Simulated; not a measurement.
Crystal: Mg2Ge.

```
Ge Mg
1.0
     0.00000    3.18900    3.18900
     3.18900    0.00000    3.18900
     3.18900    3.18900    0.00000
Ge Mg
1 2
Direct
  0.00000 0.00000 0.00000
  0.75000 0.75000 0.75000
  0.25000 0.25000 0.25000
```

| Item | Value |
| --- | --- |
| Program | unnamed code |
| Task | relaxation of cell and atoms |
| Functional | LDA |
| Potentials or basis | built-in PAW |
| Cutoff | 420 eV (not typed: the program's choice for these potentials) |
| k mesh | 7 × 7 × 7 |
| Occupations | fermi-dirac, width 0.05 eV |
| Spin | no spin polarisation |

At the start: volume 21.62 Å³/atom.

Question: Where does the relaxation end?

Answer: It ends after 4 steps and the volume is 20.70 Å³/atom (-4.3 %); space group Fm-3m (No. 225, to 0.05 Å).

The path:
```tsv
step	energy change (eV)	largest force (eV/Å)	volume (Å³)
1	0.0000	0.0000	64.86
2	-0.0199	0.0000	61.49
3	-0.0208	0.0000	62.10
4	-0.0206	0.0000	62.10
```

Final structure:
```cif
data_structure
_symmetry_space_group_name_H-M 'P 1'
_symmetry_Int_Tables_number 1
_cell_length_a 4.4451
_cell_length_b 4.4451
_cell_length_c 4.4451
_cell_angle_alpha 60.000
_cell_angle_beta 60.000
_cell_angle_gamma 60.000
_cell_volume 62.10
loop_
_atom_site_label
_atom_site_type_symbol
_atom_site_fract_x
_atom_site_fract_y
_atom_site_fract_z
_atom_site_occupancy
Ge1 Ge 0.00000 0.00000 0.00000 1
Mg1 Mg 0.75000 0.75000 0.75000 1
Mg2 Mg 0.25000 0.25000 0.25000 1
```

Caveat: the plane-wave basis is chosen anew once the cell has moved, so the energies of steps on either side of that aren't comparable; the PAW data sets come from PBE, with cores solved anew for the run's functional, which leaves a small shift of forces and pressure.

Time and hardware: a run of the LDA cell relaxation behind this (3 atoms in its input) needed 4.1 s of wall time on one thread of Intel Xeon at 2.3 GHz, with a peak memory of 0.35 GiB. Command: `dft run input.yaml --threads 1 --pin off --max-ram 3584MiB --backend cpu --events-out ev --progress --plain --runs-dir out`. The host was shared, and the program was a development build.
